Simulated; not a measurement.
# ZrS2 (P-3m1), clamped-ion strain scan

These are results of DFT PBE+D3(BJ), scalar-relativistic, plane waves, PAW, not measurements. Cutoff 420 eV, Γ-centred 12×12×6 k-points, Gaussian smearing of 0.05 eV. No spin polarisation. Energies are free energies at this smearing, counted from the undisturbed cell; pressure is positive in compression.

Reference structure (relaxed at this level):

```yaml
crystal:
  lattice:
    - [3.63502, 0.00000, 0.00000]
    - [-1.81751, 3.14802, 0.00000]
    - [0.00000, 0.00000, 5.72275]
  atoms:
    - { symbol: Zr, position: [0.00000, 0.00000, 0.00000] }
    - { symbol: S, position: [0.33333, 0.66667, 0.25525] }
    - { symbol: S, position: [0.66667, 0.33333, 0.74475] }
```

The cell is strained by ε times the Voigt pattern (1, 0, 0, 0, 0, 0) (xx, yy, zz, yz, xz, xy; engineering shear) with fractional coordinates fixed.

| ε | ΔE (meV/atom) | stress summed along the pattern (GPa, tension positive) | pressure (GPa) | gap on the mesh (eV) |
| --- | --- | --- | --- | --- |
| -0.1000 | 156.6 | -25.46 | 14.1 | 0.00 |
| -0.0750 | 83.3 | -17.73 | 9.8 | 0.12 |
| -0.0500 | ? | -10.86 | 6.0 | ? |
| -0.0250 | 8.2 | -4.97 | ? | ? |
| 0.0000 | 0.0 | 0.03 | 0.0 | 0.66 |
| 0.0250 | 7.5 | 4.27 | -2.4 | 0.67 |
| 0.0500 | 28.3 | 7.84 | -4.5 | 0.68 |
| 0.0750 | ? | 10.83 | -6.2 | ? |
| 0.0875 | 79.9 | 12.14 | -7.0 | 0.70 |
| 0.1000 | 101.6 | 13.33 | -7.7 | 0.70 |

Where the gap reads zero the k-mesh, chosen for the insulator, is on the coarse side.

(1) Give the withheld values.

Results:

(1) ΔE (meV/atom) at ε = -0.0500: 34.9; gap on the mesh (eV) at ε = -0.0500: 0.42; pressure (GPa) at ε = -0.0250: 2.8; gap on the mesh (eV) at ε = -0.0250: 0.59; ΔE (meV/atom) at ε = 0.0750: 60.3; gap on the mesh (eV) at ε = 0.0750: 0.69.

Time and hardware: 10 of the runs behind this (PBE+D3(BJ) single point; inputs of 3 atoms) needed 6.9 to 27 s of wall time each (median 17 s), on one thread of AMD EPYC 7R43 (Zen 3). Launch command: `dft run input.yaml --threads 1 --pin off --max-ram 2560MiB --backend cpu --events-out ev --progress --plain --runs-dir out`. The hosts were shared, and the program was a development build.
